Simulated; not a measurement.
Set up this calculation, as the native input.

```
Task                                : band structure
Functional                          : r2SCANh
Potentials or basis                 : built-in PAW
Cutoff                              : 500 eV (not typed: the program's choice for these potentials)
k mesh                              : 4 × 4 × 4
Occupations                         : fermi-dirac, width 0.05 eV
Spin                                : no spin polarisation
Path                                : [["G", "X", "W", "K", "G", "L", "U", "W", "L", "K"], ["U", "X"]]
Points for each segment of the path : 4
```

SnS:

```
CELL_PARAMETERS angstrom
0.00000 3.26514 3.26514
3.26514 0.00000 3.26514
3.26514 3.26514 0.00000
ATOMIC_POSITIONS crystal
Sn 0.00000 0.00000 0.00000
S 0.25000 0.25000 0.25000
```

Measurements of this composition are mostly on another form, of space group No. 62.

One way to write it, as run:

input

```
crystal:
  lattice:
    - [0.0, 3.265142, 3.265142]
    - [3.265142, 0.0, 3.265142]
    - [3.265142, 3.265142, 0.0]
  atoms:
    - { symbol: Sn, position: [0.0, 0.0, 0.0] }
    - { symbol: S, position: [0.25, 0.25, 0.25] }
hamiltonian:
  xc: r2scanh
  pseudopotentials: { kind: paw }
kpoints:
  mp_grid: { grid: [4, 4, 4] }
  band_path:
    path:
      - [[0.0, 0.0, 0.0], [0.5, 0.0, 0.5], [0.5, 0.25, 0.75], [0.375, 0.375, 0.75], [0.0, 0.0, 0.0], [0.5, 0.5, 0.5], [0.625, 0.25, 0.625], [0.5, 0.25, 0.75], [0.5, 0.5, 0.5], [0.375, 0.375, 0.75]]
      - [[0.625, 0.25, 0.625], [0.5, 0.0, 0.5]]
    npoints: 4
scf:
  occupations: { method: fermi_dirac, width: 0.05 }
  n_extra_bands: 6
output:
  forces: true
  stress: true
  eigenvalues: true
  fatbands: false
  write_density: true
  write_potential: true
  elf: true
  volumetric_format: npy
```

It gave:

```
Pressure                : -1.0 GPa
Band gap on the k mesh  : 0.61 eV, indirect (least direct gap 1.23 eV)
Band gap along the path : 0.61 eV, indirect (least direct gap 1.23 eV)
```

Caveat: spin-orbit coupling is left out, which moves the levels of the heavy elements; the PAW data sets come from PBE, with cores solved anew for the run's functional, which leaves a small shift of forces and pressure; the thresholds are loose for stress.

Run time: 63 s on 1 × NVIDIA H100 80GB HBM3 with 2 threads of AMD EPYC 7R13 Processor (Zen 3) (shared host), peak memory 1.7 GiB.
